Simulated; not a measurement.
## SrMn2As2

Level of theory: DFT, PBE with spin–orbit coupling, two-component spinors; plane waves to 420 eV with PAW datasets, Γ-centred 8×8×4 mesh, 0.05 eV Gaussian smearing. The datasets are the program's generated set soft_2.

```
As Mn Sr
1.0
     4.04283    0.00000    0.00000
    -2.02141    3.50119    0.00000
     0.00000    0.00000    7.34536
As Mn Sr
2 2 1
Direct
  0.66667 0.33333 0.71658
  0.33333 0.66667 0.28342
  0.66667 0.33333 0.38868
  0.33333 0.66667 0.61132
  0.00000 0.00000 0.00000
```

The chain of runs began from a structure of the Materials Project database, expanded in volume; all values here are this work's own. Such entries can be computed or ordered models and not known phases.

Magnetic state: ferromagnetic, site spin moments Mn 2.51 μB, along [001] (Cartesian), which lowers the symmetry.

Cell and atoms are those of this level's equilibrium.

Path: Γ–M–K–Γ–A–L–H–A | L–M | H–K, with Γ = (0.000, 0.000, 0.000), M = (0.500, 0.000, 0.000), K = (0.333, 0.333, 0.000), A = (0.000, 0.000, 0.500), L = (0.500, 0.000, 0.500), H = (0.333, 0.333, 0.500) in reciprocal vectors of the calculation's cell.

Problem. Is it a metal or an insulator, and if it has a gap, where are the band edges on this path?

Solution. A metal: bands cross the Fermi level.

Levels between -5 and 3 eV from the Fermi level at the path's named points:
| point | below E_F (eV) | above E_F (eV) |
| --- | --- | --- |
| Γ | -4.86 -4.74 -3.66 -3.65 -3.62 -3.40 -3.38 -2.59 -2.50 -2.43 -2.40 -2.32 -1.98 -1.92 -1.52 -1.09 -1.09 -0.23 -0.19 | 0.85 0.89 1.01 1.16 1.16 1.33 1.61 1.74 2.10 2.26 2.40 2.43 2.80 2.84 |
| M | -4.78 -4.66 -4.23 -3.73 -3.24 -3.04 -2.85 -2.73 -2.58 -2.48 -2.20 -2.11 -2.09 -2.00 -1.64 -1.27 -1.10 -0.95 -0.89 -0.68 -0.38 -0.36 | 0.03 0.70 0.75 1.02 1.07 1.34 1.35 1.54 2.48 2.56 |
| K | -4.55 -4.49 -4.20 -4.13 -3.99 -3.88 -3.54 -3.03 -3.00 -2.99 -2.48 -2.46 -2.44 -2.33 -1.75 -1.73 -1.58 -1.19 -1.19 -0.74 -0.53 -0.50 -0.12 | 0.28 0.29 0.90 1.01 1.03 1.06 1.50 1.57 2.69 |
| A | -4.55 -3.91 -3.71 -3.70 -3.69 -3.58 -3.32 -3.31 -2.66 -2.55 -2.26 -2.15 -1.92 -1.86 -1.54 -1.14 -1.14 -0.09 -0.05 -0.04 | 0.99 1.00 1.13 1.14 1.18 1.23 1.40 1.49 2.07 2.09 3.00 |
| L | -4.79 -4.74 -4.46 -3.48 -3.11 -3.06 -2.86 -2.78 -2.55 -2.33 -2.26 -2.25 -2.02 -1.91 -1.78 -1.22 -1.17 -1.11 -0.80 -0.42 -0.33 -0.11 | 0.36 0.49 0.99 1.14 1.36 1.40 1.44 1.83 1.90 2.79 2.86 |
| H | -4.47 -4.43 -4.12 -4.07 -3.95 -3.58 -3.55 -3.40 -3.10 -3.08 -2.54 -2.51 -2.43 -2.32 -1.78 -1.77 -1.63 -1.23 -1.21 -0.64 -0.25 -0.24 -0.09 | 0.06 0.06 0.55 0.90 1.26 1.28 1.76 1.80 2.44 |

Site moments are of spin, integrated over Gaussian weights of 0.5 Å, which gives about a tenth less on f atoms than spheres do. Only parallel moments were tried, so the real magnetic order may be another.

The run behind this (5 atoms in its input, 3 SCF iterations) took 3.9 min on 4 threads of Arm Neoverse V1, with a peak memory of 2 GiB. The command was `dft run input.yaml --threads 4 --pin off --max-ram 7168MiB --backend cpu --events-out ev --progress --plain --runs-dir out`. The host was shared, so the time is rough. The program was a development build.
